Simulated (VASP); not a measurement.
# Various systems under 4 functionals: optical spectrum of independent particles

VASP 6.6.1; each system has one starting cell and one k mesh. ENCUT: 230 to 340 eV.

LDA runs on LDA potentials, the others on PBE ones.

ε at zero frequency, electronic:

| System | Space group | k mesh | LDA | PBE | PBEsol | r2SCAN |
|---|---|---|---|---|---|---|
| Se | P3_121 | 10 × 10 × 8 | 13.06 | 12.12 | 12.65 | 10.39 |
| I | Cmce | 6 × 6 × 2 | 10.26 | 9.47 | 9.88 | 8.08 |
| CuI | P4/nmm | 6 × 6 × 4 | 6.65 | 6.32 | 6.53 | 5.57 |
| CuI | P-3m1 | 6 × 6 × 4 | 6.57 | 6.26 | 6.46 | 5.53 |

LDA above PBE for every system; PBEsol above PBE for every system; r2SCAN below PBE for every system.

Direct gap on the mesh (eV):

| System | Space group | k mesh | LDA | PBE | PBEsol | r2SCAN |
|---|---|---|---|---|---|---|
| Se | P3_121 | 10 × 10 × 8 | 1.25 | 1.34 | 1.30 | 1.58 |
| I | Cmce | 6 × 6 × 2 | 1.31 | 1.41 | 1.36 | 1.66 |
| CuI | P4/nmm | 6 × 6 × 4 | 1.44 | 1.62 | 1.50 | 2.08 |
| CuI | P-3m1 | 6 × 6 × 4 | 1.50 | 1.68 | 1.57 | 2.13 |

LDA below PBE for every system; PBEsol below PBE for every system; r2SCAN above PBE for every system.

Limits: The pull between electron and hole is left out; the onset follows the functional's gap, which semilocal functionals make too small; ε is a mean over the tensor's diagonal, which can differ by direction outside cubic crystals; spin-orbit coupling is left out, which matters most with heavy elements; not each row is the stable structure of its compound or element; the meshes are coarse for spectra: peaks stand apart that denser ones merge, and ε at zero frequency can come out too high, most of all with small gaps.

## Input for Se under r2SCAN

INCAR:
```
SYSTEM = Se
PREC = Accurate
ENCUT = 250
ISMEAR = 0
SIGMA = 0.02
EDIFF = 1E-7
LASPH = .True.
KPAR = 4
LWAVE = .True.
LCHARG = .False.
LOPTICS = .True.
ALGO = Normal
NBANDS = 29
NEDOS = 2000
CSHIFT = 0.1
METAGGA = R2SCAN
LMIXTAU = .True.
```

KPOINTS:
```
k-points
0
Gamma
  10 10 8
```

POSCAR:
```
Se
1.0
    4.3662000000      0.0000000000      0.0000000000
   -2.1831000000      3.7812401180      0.0000000000
    0.0000000000      0.0000000000      4.9536000000
Se
3
Direct
    0.7746000000      0.7746000000      0.0000000000
    0.0000000000      0.2254000000      0.6666666667
    0.2254000000      0.0000000000      0.3333333333
```

Commands:
```
cat potpaw_PBE.64/Se/POTCAR > POTCAR
mpirun -np 4 vasp_std > vasp.out
```

Time and hardware: 16 timed runs behind this (inputs of 3 to 4 atoms) took 11 s to 1.9 min of wall time each (median 22 s), on 4 MPI ranks of various AMD EPYC and Intel Xeon processors. The hosts were shared with other jobs, which can slow a run.
